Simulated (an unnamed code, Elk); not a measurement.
Sb: eigenvalues along the path

```
Sb
1.0
     2.16484    1.24987    3.76880
    -2.16484    1.24987    3.76880
     0.00000   -2.49975    3.76880
Sb
2
Direct
  0.23364 0.23364 0.23364
  0.76636 0.76636 0.76636
```

Atoms are numbered in the order listed.

The structure is an experimental refinement, used without relaxation. The listed cell was then made from it by scaling, straining or moving an atom.

Spin–orbit coupling is left out, though it moves levels of the heavy atoms by tenths of an eV or more.

Theory: DFT, PBE, all-electron APW+lo, Dirac cores, scalar-relativistic bands in Elk 11.2.3 with local patches.

Settings: a Γ-centred 8×8×8 k mesh, Fermi–Dirac smearing of 0.0272 eV, R·Kmax = 8 on the mean sphere radius, lmax = 10, no spin polarisation; the unnamed code's LAPW agrees with Elk's plain run of this crystal in finding no gap (where the two part, Elk's levels and gaps are left out).

Path points, in fractions of the reciprocal vectors: Γ (0.000, 0.000, 0.000), T (0.500, 0.500, 0.500), H2 (0.760, 0.240, 0.500), H0 (0.500, -0.240, 0.240), L (0.500, 0.000, 0.000), S0 (0.370, -0.370, 0.000), S2 (0.630, 0.000, 0.370), F (0.500, 0.000, 0.500). Levels in eV from the Fermi level; bands 11 to 25, counted from the lowest band of the run. The gap is zero.

```
# k(1/Å) point b11 b12 b13 b14 b15 b16 b17 b18 b19 b20 b21 b22 b23 b24 b25
0.000 Γ -12.71 -4.96 -2.11 -1.87 -1.87 1.99 2.60 2.60 5.06 5.06 5.19 6.62 6.93 6.93 7.60
0.167 - -12.62 -5.49 -1.85 -1.85 -1.75 1.92 2.27 2.27 4.90 5.19 5.19 7.17 7.50 7.50 8.17
0.333 - -12.36 -6.54 -1.78 -1.78 -1.19 1.58 1.58 1.72 4.78 5.66 5.66 8.47 8.82 8.82 9.43
0.500 - -11.94 -7.66 -1.65 -1.65 -0.82 0.85 0.85 1.41 5.29 6.49 6.49 10.23 10.50 10.50 10.67
0.667 - -11.46 -8.60 -1.48 -1.48 -0.64 0.28 0.28 1.11 6.27 7.62 7.62 10.09 10.69 10.69 12.61
0.834 T -11.19 -9.03 -1.38 -1.38 -0.58 0.04 0.04 0.99 6.98 8.86 8.86 9.24 9.24 9.33 14.45
0.985 - -11.12 -8.98 -2.45 -1.85 -0.31 -0.14 0.87 1.90 6.54 7.86 8.74 9.09 10.14 10.65 13.59
1.135 - -10.91 -8.87 -3.66 -2.84 -0.42 0.05 2.47 3.22 5.82 6.76 9.12 9.31 11.43 11.61 12.70
1.286 - -10.60 -8.77 -4.57 -3.82 -0.46 0.28 3.90 4.14 5.59 6.02 9.65 9.98 11.14 11.35 13.33
1.437 - -10.22 -8.82 -5.00 -4.58 -0.58 0.49 4.35 4.48 5.97 6.04 10.05 10.70 11.14 11.33 12.93
1.588 H2 -9.86 -9.09 -5.00 -4.87 -0.82 0.59 4.53 4.59 5.89 6.05 10.53 10.62 11.00 12.02 12.73
1.722 - -9.82 -9.17 -5.18 -4.39 -1.52 1.21 4.02 5.02 5.30 6.44 9.84 10.71 11.31 12.05 13.20
1.855 - -9.86 -9.16 -5.29 -3.59 -2.57 2.28 3.43 4.18 5.72 7.08 8.76 10.80 12.13 12.62 13.57
1.988 - -9.86 -9.16 -5.29 -3.59 -2.57 2.28 3.43 4.18 5.72 7.08 8.76 10.80 12.13 12.62 13.57
2.122 - -9.82 -9.17 -5.18 -4.39 -1.52 1.21 4.02 5.02 5.30 6.44 9.84 10.71 11.31 12.05 13.20
2.255 H0 -9.86 -9.09 -5.00 -4.87 -0.82 0.59 4.53 4.59 5.89 6.05 10.53 10.62 11.00 12.02 12.73
2.394 - -9.64 -9.47 -4.99 -4.32 -1.11 0.53 4.57 4.76 5.51 5.53 9.84 10.59 10.97 11.50 14.11
2.534 - -9.84 -9.57 -4.55 -3.50 -1.40 0.39 3.60 3.90 5.80 6.05 9.14 9.40 11.74 12.13 14.08
2.673 - -10.13 -9.60 -3.75 -2.48 -1.63 0.23 2.06 2.74 6.61 6.99 8.57 8.71 11.85 12.15 13.62
2.812 - -10.32 -9.65 -2.74 -1.79 -1.32 0.12 0.58 1.44 7.42 8.05 8.35 8.54 10.57 10.99 14.49
2.952 L -10.38 -9.67 -1.99 -1.87 -0.38 -0.30 0.11 0.40 7.58 8.31 9.12 9.19 9.38 9.91 15.37
3.099 - -10.89 -9.05 -1.99 -1.91 -0.66 0.08 0.27 0.52 6.64 7.70 8.20 9.40 10.68 11.25 13.63
3.246 - -11.52 -8.10 -2.00 -1.99 -0.92 0.59 0.69 0.86 5.64 6.45 7.00 10.57 11.65 11.68 12.16
3.393 - -12.03 -7.08 -2.05 -1.97 -1.17 1.16 1.28 1.36 4.89 5.51 6.03 9.98 10.02 10.24 10.96
3.540 - -12.41 -6.10 -2.07 -1.93 -1.45 1.69 1.89 1.93 4.52 5.03 5.37 8.40 8.57 8.98 9.21
3.687 - -12.63 -5.30 -2.08 -1.89 -1.75 1.96 2.38 2.41 4.71 5.03 5.07 7.20 7.43 7.62 8.05
3.834 Γ -12.71 -4.96 -2.11 -1.87 -1.87 1.99 2.60 2.60 5.06 5.06 5.19 6.62 6.93 6.93 7.60
4.013 - -12.60 -5.42 -2.18 -1.89 -1.63 1.90 2.10 2.58 4.54 4.98 5.28 7.16 7.53 8.05 8.38
4.192 - -12.26 -6.41 -2.71 -1.58 -1.22 1.10 1.19 2.81 4.18 5.32 6.27 7.52 9.27 10.10 10.20
4.371 - -11.71 -7.49 -3.45 -1.25 -1.14 0.30 0.64 3.34 4.37 5.87 8.01 8.20 10.93 11.71 12.51
4.550 - -10.97 -8.47 -4.21 -1.79 -1.63 0.58 1.06 4.06 5.01 6.59 8.18 9.26 10.64 14.10 14.10
4.729 - -10.09 -9.27 -4.86 -2.58 -2.35 1.58 1.96 4.91 5.83 6.19 7.48 9.82 13.15 13.37 13.69
4.908 S0 -9.87 -9.16 -5.31 -3.22 -2.98 2.69 3.07 4.08 5.77 7.26 8.52 10.81 12.40 12.86 13.29
5.055 - -9.74 -9.37 -5.14 -3.84 -1.96 1.44 3.78 4.63 5.37 6.47 8.96 10.78 11.56 12.01 14.28
5.201 - -9.62 -9.52 -4.95 -4.22 -1.15 0.52 4.53 4.67 5.49 5.54 9.72 10.41 11.07 11.58 14.37
5.347 - -9.74 -9.37 -5.14 -3.84 -1.96 1.44 3.78 4.63 5.37 6.47 8.96 10.78 11.56 12.01 14.28
5.494 S2 -9.87 -9.16 -5.31 -3.22 -2.98 2.69 3.07 4.08 5.77 7.26 8.52 10.81 12.40 12.86 13.29
5.619 - -10.15 -8.59 -5.46 -3.53 -3.33 2.44 3.87 4.15 6.29 8.28 9.33 10.63 11.88 12.02 13.06
5.745 - -10.32 -8.20 -5.48 -3.72 -3.60 1.76 4.52 4.96 6.63 9.34 9.54 10.21 11.16 12.19 12.47
5.871 F -10.38 -8.06 -5.46 -3.78 -3.70 1.50 4.79 5.37 6.75 8.99 10.12 10.57 11.24 11.48 11.63
```

Wall time of the runs with 2 atoms in the input: unnamed code, 35 s. They ran on one thread of Arm Neoverse N1 or Intel Xeon 6975P-C (Granite Rapids), where recorded. Some hosts were shared, so the times are rough. The unnamed code was a development build.
